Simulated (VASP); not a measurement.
# Zr3O (P6_322) in VASP: electric field gradients with PBE

Aim: the electric field gradients of Zr3O with PBE.

All numbers are computed with VASP 6.6.1; they aren't measurements. Logs are shortened: lines on timing, memory, paths and dates and some standing lists are left out, and cuts for length are marked.

## Step 1: The structure

The structure is hexagonal, space group P6_322 (No. 182). Conventional cell: a = 5.617 Å, b = 5.617 Å, c = 5.185 Å, α = 90.00°, β = 90.00°, γ = 120.00°. Around Zr (site symmetry 2) lie 2 O at 2.28 Å. O (site symmetry 32) has 6 Zr at 2.28 Å as nearest neighbours.

## Step 2: Electric field gradients, PBE

The input, INCAR:

```
PREC     = Accurate       # precision mode
ENCUT    = 520            # plane-wave cutoff, eV
EDIFF    = 1E-8           # SCF threshold, eV
ISMEAR   = -1             # smearing method
SIGMA    = 0.03           # smearing width, eV
LREAL    = False          # projectors in reciprocal space
LASPH    = True           # aspherical terms in the spheres
NELM     = 100            # most SCF steps
ALGO     = Normal         # electronic algorithm
ISIF     = 2              # what is computed and relaxed
LWAVE    = False          # write WAVECAR
LCHARG   = False          # write CHGCAR
GGA      = PE             # functional
LEFG     = True         
NBANDS   = 52             # bands
```

The input, KPOINTS:

```
regular mesh
0
Gamma
  4 4 4
```

The input, POSCAR:

```
Zr3O
1.0
    5.6172009101      0.0000000000      0.0000000000
   -2.8086004551      4.8646386863      0.0000000000
    0.0000000000      0.0000000000      5.1850000000
Zr O
6 2
Direct
    0.3333000000      0.0000000000      0.0000000000
    0.3333000000      0.3333000000      0.5000000000
    0.0000000000      0.3333000000      0.0000000000
    0.6667000000      0.0000000000      0.5000000000
    0.6667000000      0.6667000000      0.0000000000
    0.0000000000      0.6667000000      0.5000000000
    0.3333333333      0.6666666667      0.2500000000
    0.6666666667      0.3333333333      0.7500000000
```

Potentials or basis: VASP PAW PBE potentials, release 64 (Zr_sv, O).

Command:

```console
$ cat potpaw_PBE.64/Zr_sv/POTCAR potpaw_PBE.64/O/POTCAR > POTCAR
$ mpirun -np 1 vasp_std > vasp.out
```

OUTCAR:

```text
PREC = Accurate
   ENCUT = 520
   EDIFF = 1E-8
   ISMEAR = -1
   LREAL = False
   LASPH = True
   NELM = 100
   ISIF = 2
   GGA = PE

 ion  position               nearest neighbor table
   1  0.333  0.000  0.000-   7 2.28   8 2.28   6 3.20   6 3.20   2 3.20   2 3.20   4 3.20   4 3.20
                             5 3.24   3 3.24   3 3.24   5 3.24   3 3.24   5 3.24
   2  0.333  0.333  0.500-   8 2.28   7 2.28   3 3.20   3 3.20   1 3.20   1 3.20   5 3.20   5 3.20
                             4 3.24   6 3.24   6 3.24   4 3.24   4 3.24   6 3.24
   3  0.000  0.333  0.000-   8 2.28   7 2.28   4 3.20   4 3.20   2 3.20   2 3.20   6 3.20   6 3.20
                             5 3.24   1 3.24   5 3.24   1 3.24   1 3.24   5 3.24
   4  0.667  0.000  0.500-   8 2.28   7 2.28   3 3.20   3 3.20   5 3.20   5 3.20   1 3.20   1 3.20
                             2 3.24   6 3.24   6 3.24   2 3.24   6 3.24   2 3.24
   5  0.667  0.667  0.000-   7 2.28   8 2.28   6 3.20   6 3.20   4 3.20   4 3.20   2 3.20   2 3.20
                             1 3.24   3 3.24   3 3.24   1 3.24   1 3.24   3 3.24
   6  0.000  0.667  0.500-   7 2.28   8 2.28   1 3.20   1 3.20   5 3.20   5 3.20   3 3.20   3 3.20
                             2 3.24   4 3.24   2 3.24   4 3.24   4 3.24   2 3.24
   7  0.333  0.667  0.250-   6 2.28   1 2.28   4 2.28   3 2.28   5 2.28   2 2.28
   8  0.667  0.333  0.750-   3 2.28   4 2.28   1 2.28   6 2.28   2 2.28   5 2.28

  LATTYP: Found a hexagonal cell.
 ALAT       =     5.6172009101
 C/A-ratio  =     0.9230576016

  Lattice vectors:

 A1 = (   5.6172009101,   0.0000000000,   0.0000000000)
 A2 = (  -2.8086004551,   4.8646386863,   0.0000000000)
 A3 = (   0.0000000000,   0.0000000000,   5.1850000000)

Analysis of symmetry for initial positions (statically):
=====================================================================
 Subroutine PRICEL returns:
 Original cell was already a primitive cell.

 Routine SETGRP: Setting up the symmetry group for a
 hexagonal supercell.

 Subroutine GETGRP returns: Found 12 space group operations
 (whereof  6 operations were pure point group operations)
 out of a pool of 24 trial point group operations.

The static configuration has the point symmetry D_3 .
 The point group associated with its full space group is D_6 .

Analysis of symmetry for dynamics (positions and initial velocities):
=====================================================================
 Subroutine PRICEL returns:
 Original cell was already a primitive cell.

 Routine SETGRP: Setting up the symmetry group for a
 hexagonal supercell.

 Subroutine GETGRP returns: Found 12 space group operations
 (whereof  6 operations were pure point group operations)
 out of a pool of 24 trial point group operations.

The dynamic configuration has the point symmetry D_3 .
 The point group associated with its full space group is D_6 .

 Subroutine INISYM returns: Found 12 space group operations
 (whereof  6 operations are pure point group operations),
 and found     1 'primitive' translations

----------------------------------------------------------------------------------------

                                     Primitive cell

  volume of cell :     141.6835

  direct lattice vectors                    reciprocal lattice vectors
     5.617200910  0.000000000  0.000000000     0.178024610  0.102782556  0.000000000
    -2.808600455  4.864638686  0.000000000     0.000000000  0.205565113  0.000000000
     0.000000000  0.000000000  5.185000000     0.000000000  0.000000000  0.192864031

  length of vectors
     5.617200910  5.617200910  5.185000000     0.205565113  0.205565113  0.192864031

  position of ions in fractional coordinates (direct lattice)
     0.333300000  0.000000000  0.000000000
     0.333300000  0.333300000  0.500000000
     0.000000000  0.333300000  0.000000000
     0.666700000  0.000000000  0.500000000
     0.666700000  0.666700000  0.000000000
     0.000000000  0.666700000  0.500000000
     0.333333333  0.666666667  0.250000000
     0.666666667  0.333333333  0.750000000
[... 77 lines left out ...]
   ISYM   =      2    0-nonsym 1-usesym 2-fastsym
   POTIM  = 0.5000    time-step for ionic-motion
   TEBEG  =    0.0;   TEEND  =   0.0 temperature during run
   PSTRESS=    0.0 pullay stress
   NELECT =      84.0000    total number of electrons
   NUPDOWN=      -1.0000    fix difference up-down
   EMIN   =  10.00;   EMAX   =-10.00  energy-range for DOS
   EFERMI =   0.00;   METHOD = LEGACY
   ISMEAR =    -1;   SIGMA  =   0.03  broadening in eV -4-tet -1-fermi 0-gaus
   EFERMI_NEDOS =   21; number of points for ismear=-14 and -15
   IALGO  =     38    algorithm
   IMIX   =      4    mixing-type and parameters
     AMIX     =   0.40;   BMIX     =  1.00
     AMIX_MAG =   1.60;   BMIX_MAG =  1.00
  volume/ion in A,a.u.               =      17.71       119.52
  Fermi-wavevector in a.u.,A,eV,Ry     =   1.375292  2.598924 25.734430  1.891427
  Thomas-Fermi vector in A             =   2.500641
   LORBIT       =      0    0 simple, 1 ext, 2 COOP (PROOUT), +10 PAW based schemes
   GGA     = PE    functional components
   LHFCALC =     F    Hartree Fock is set to
   AEXX    =    0.0000 exact exchange contribution
   IVDW    =     0    specifies the selected vdW correction
   LEPSILON=     F    determine dielectric tensor
   LRPA    =     F    only Hartree local field effects (RPA)
 non-spin polarized calculation
  energy-cutoff  :      520.00
  volume of cell :      141.68
 maximum number of plane-waves:      3836
 NGX is ok and might be reduce to    42
   NGX = 21   NGY = 21   NGZ = 19

 number of electron      84.0000005 magnetization

 Free energy of the ion-electron system (eV)
  ---------------------------------------------------
  ext. energy  EPLUGINS =         0.00000000
  ---------------------------------------------------
  free energy    TOTEN  =       -72.15824145 eV

  energy without entropy =      -72.13991085  energy(sigma->0) =      -72.14907615

 E-fermi :   9.6834     XC(G=0): -11.5541

 val. band max:        9.6599592757   @ k =   0.2500  -0.0000   0.2500
 cond. band min:       9.6866037627   @ k =   0.2500  -0.0000   0.0000
 fundamental gap:      0.0266444869
 Fermi energy:         9.6833563813

 k-point     1 :       0.0000    0.0000    0.0000
  band No.  band energies     occupation
      1     -39.1857      2.00000
      2     -39.0334      2.00000
      3     -39.0145      2.00000
      4     -39.0145      2.00000
      5     -39.0127      2.00000
      6     -39.0127      2.00000
[... 649 lines left out ...]
     51      12.6316      0.00000
     52      12.6316      0.00000

------------------------ aborting loop because EDIFF is reached ----------------------------------------

  FORCE on cell =-STRESS in cart. coord.  units (eV):
  Direction    XX          YY          ZZ          XY          YZ          ZX
  --------------------------------------------------------------------------------------
  -------------------------------------------------------------------------------------
  Total        1.5086177      1.5086177      2.2582073     -0.0000000     -0.0000000      0.0000000
  in kB       17.0596643     17.0596643     25.5361296     -0.0000000     -0.0000000      0.0000000
  external PRESSURE =      19.8851527 kB  Pullay stress =       0.0000000 kB

 VOLUME and BASIS-vectors are now :
 -----------------------------------------------------------------------------
  energy-cutoff  :      520.00
  volume of cell :      141.68
      direct lattice vectors                 reciprocal lattice vectors
     5.617200910  0.000000000  0.000000000     0.178024610  0.102782556  0.000000000
    -2.808600455  4.864638686  0.000000000     0.000000000  0.205565113  0.000000000
     0.000000000  0.000000000  5.185000000     0.000000000  0.000000000  0.192864031

 POSITION                                       TOTAL-FORCE (eV/Angst)
 -----------------------------------------------------------------------------------
      1.87221      0.00000      0.00000         0.486793     -0.000000      0.000000
      0.93611      1.62138      2.59250         0.243396      0.421575     -0.000000
     -0.93611      1.62138      0.00000        -0.243396      0.421575     -0.000000
      3.74499      0.00000      2.59250        -0.486793     -0.000000     -0.000000
      1.87249      3.24325      0.00000        -0.243396     -0.421575      0.000000
     -1.87249      3.24325      2.59250         0.243396     -0.421575      0.000000
     -0.00000      3.24309      1.29625         0.000000     -0.000000      0.000000
      2.80860      1.62155      3.88875         0.000000     -0.000000     -0.000000
 -----------------------------------------------------------------------------------
    total drift:                               -0.000001      0.000000     -0.000000

  FREE ENERGIE OF THE ION-ELECTRON SYSTEM (eV)
  ---------------------------------------------------
  free  energy   TOTEN  =       -72.1582414514 eV

  energy  without entropy=      -72.1399108535  energy(sigma->0) =      -72.14907615

 Electric field gradients (V/A^2)
---------------------------------------------------------------------
 ion       V_xx      V_yy      V_zz      V_xy      V_xz      V_yz
---------------------------------------------------------------------
   1      -1.898   -24.980    26.878     0.000     0.000     8.017
   2     -19.210    -7.669    26.878     9.995    -6.943     4.009
   3     -19.210    -7.669    26.878    -9.995    -6.943    -4.009
   4      -1.898   -24.980    26.878     0.000    -0.000    -8.017
   5     -19.210    -7.669    26.878     9.995     6.943    -4.009
   6     -19.210    -7.669    26.878    -9.995     6.943     4.009
   7       3.412     3.409    -6.820    -0.003     0.000     0.000
   8       3.412     3.409    -6.820    -0.003    -0.000    -0.000
---------------------------------------------------------------------

 Electric field gradients after diagonalization (V/A^2)
 (convention: |V_zz| > |V_xx| > |V_yy|)
----------------------------------------------------------------------
 ion       V_xx      V_yy      V_zz     asymmetry (V_yy - V_xx)/ V_zz
----------------------------------------------------------------------
   1     -26.191    -1.898    28.089       0.865
   2     -26.191    -1.898    28.089       0.865
   3     -26.191    -1.898    28.089       0.865
   4     -26.191    -1.898    28.089       0.865
   5     -26.191    -1.898    28.089       0.865
   6     -26.191    -1.898    28.089       0.865
   7       3.414     3.407    -6.820       0.001
   8       3.414     3.407    -6.820       0.001
----------------------------------------------------------------------

           NMR quadrupolar parameters

 Cq : quadrupolar parameter    Cq=e*Q*V_zz/h
 eta: asymmetry parameters     (V_yy - V_xx)/ V_zz
 Q  : nuclear electric quadrupole moment in mb (millibarn)
----------------------------------------------------------------------
 ion       Cq(MHz)       eta       Q (mb)
----------------------------------------------------------------------
   1       0.068       0.865       1.000
   2       0.068       0.865       1.000
   3       0.068       0.865       1.000
   4       0.068       0.865       1.000
   5       0.068       0.865       1.000
   6       0.068       0.865       1.000
   7      -0.016       0.001       1.000
   8      -0.016       0.001       1.000
----------------------------------------------------------------------
```

Wall time 2 min (1 thread of Intel Xeon Platinum 8488C (Sapphire Rapids), shared host); peak memory 0.27 GiB.

Results:

| Property | Result |
| --- | --- |
| Free energy | -72.1582 eV |
| Pressure | 2.0 GPa |
| Largest force | 0.487 eV/Å |
| Band gap on the k mesh | none (metal or under the smearing width) |

Forces on the atoms (eV/Å):
```
Zr   0.487  0.000  0.000
Zr   0.243  0.422  0.000
Zr  -0.243  0.422  0.000
Zr  -0.487  0.000  0.000
Zr  -0.243 -0.422  0.000
Zr   0.243 -0.422  0.000
O    0.000  0.000  0.000
O    0.000  0.000  0.000
```

Stress tensor (GPa, compression positive):
```
1.71 0.00 0.00
0.00 1.71 0.00
0.00 0.00 2.55
```

Levels at points of the mesh, in eV from the Fermi level:
```tsv
k point	band 38	band 39	band 40	band 41	band 42	band 43	band 44	band 45	band 46	band 47
(0.00, 0.00, 0.00)	-1.34	-0.95	-0.95	0.13	0.66	0.66	0.78	0.84	0.84	1.38
(0.50, 0.00, 0.00)	-1.40	-1.40	-0.83	-0.62	-0.43	0.62	0.93	1.16	1.41	2.03
(0.00, 0.00, 0.50)	-1.04	-0.20	-0.20	-0.04	-0.04	0.03	0.03	0.07	0.07	1.67
(0.50, 0.00, 0.50)	-1.04	-0.88	-0.88	-0.38	-0.38	0.14	0.14	1.03	1.03	1.63
```

Electric field gradients, principal values (V/Å²):
```
atom     Vxx      Vyy     Vzz
1 Zr  -1.898  -26.191  28.089
2 Zr  -1.898  -26.191  28.089
3 Zr  -1.898  -26.191  28.089
4 Zr  -1.898  -26.191  28.089
5 Zr  -1.898  -26.191  28.089
6 Zr  -1.898  -26.191  28.089
 7 O   3.407    3.414  -6.820
 8 O   3.407    3.414  -6.820
```

Caveat: the cell's inner coordinates are idealised or old, which leaves forces on the atoms.
